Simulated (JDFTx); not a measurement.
Input of a JDFTx 1.7.0 (patched build) run:

The input ScS.in:

```
include ScS.lattice
coords-type Lattice
include ScS.ionpos

ion-species pseudo/Sc.upf
ion-species pseudo/S.upf
elec-cutoff 39 312
elec-ex-corr gga-PBE
kpoint-folding 9 9 9
elec-smearing Fermi 0.0018374661
elec-n-bands 14
electronic-SCF nIterations 100 energyDiffThreshold 1e-09
electronic-minimize nIterations 30 energyDiffThreshold 1e-7
converge-empty-states yes
forces-output-coords Cartesian

dump-name run.$VAR
dump End Ecomponents EigStats BandEigs Kpoints Forces Stress ElecDensity
```

Contents of ScS.lattice:

```
lattice \
    0.0000000000     4.8811625799     4.8811625799 \
    4.8811625799     0.0000000000     4.8811625799 \
    4.8811625799     4.8811625799     0.0000000000
```

The input ScS.ionpos:

```
ion Sc     0.5000000000     0.5000000000     0.5000000000 1
ion S      0.0000000000     0.0000000000     0.0000000000 1
```

Potentials or basis: PseudoDojo-SR-PBE-0.5-standard with smoothed tails.

Launch:

```console
$ jdftx -c 1 -i ScS.in -o ScS.out
```

(1) Predict the band gap on the k mesh.

(2) Estimate the pressure.

(3) What does it give for the Loewdin charges?

## Answers

(1) none (metal or under the smearing width).

(2) 3.1 GPa.

(3) Sc +0.51; S -0.40 e.

Time and hardware: the PBE single point behind this (2 atoms in its input) needed 79 s of wall time on one thread of Arm Neoverse V1. The host was shared, so the time is rough.
